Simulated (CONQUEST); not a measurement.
**Ge under changes of volume**

One of the cells (22.639 Å³/atom); the others are scaled copies at fixed shape and fractional positions:

```
CELL_PARAMETERS angstrom
4.00068 0.00000 0.00000
0.00000 4.00068 0.00000
0.00000 0.00000 5.65782
ATOMIC_POSITIONS crystal
Ge 0.00000 0.50000 0.25000
Ge 0.50000 0.00000 0.75000
Ge 0.00000 0.00000 0.50000
Ge 0.50000 0.50000 0.00000
```

| Quantity | Value |
| --- | --- |
| Program | CONQUEST 1.3 |
| Functional | LDA |
| Potentials or basis | PseudoDojo NC LDA, DZP, grid of 40 × 40 × 60 points |
| k mesh | 7 × 7 × 5 |
| Occupations | fermi-dirac, width 0.05 eV |
| Spin | no spin polarisation |

```tsv
volume (Å³/atom)	energy over the lowest point (meV/atom)	pressure (GPa)
21.281	11.79	3.8
21.733	3.63	2.1
22.186	0.00	0.5
22.639	0.35	-1.0
23.092	?	?
23.545	14.06	-3.4
23.997	24.88	-4.3
```

Task: What does the run at 23.092 Å³/atom give?

Result: Energy over the lowest point 5.66 meV/atom; pressure -2.4 GPa.

Worked out: A Birch-Murnaghan fit of order 3 (a polynomial in V^(-2/3)) to the other rows has its minimum at 22.32 Å³/atom with B0 = V·E''(V) = 74 GPa and B' = 4.7. It gives 5.49 meV/atom at 23.092 Å³/atom, against the run's 5.66, and -dE/dV = -2.3 GPa, against -2.4.

Energies are extrapolated to zero smearing.

Caveats: the basis of atomic orbitals isn't converged, which shifts pressures, moduli and gaps; the run breaks the cell's symmetry a little (some runs).

Run times: 7 timed runs behind this (LDA equation of state) took 29 to 32 s of wall time each (median 31 s), on one thread of Intel Xeon 6975P-C (Granite Rapids). Launch command: `Conquest`. The hosts were shared with other jobs.
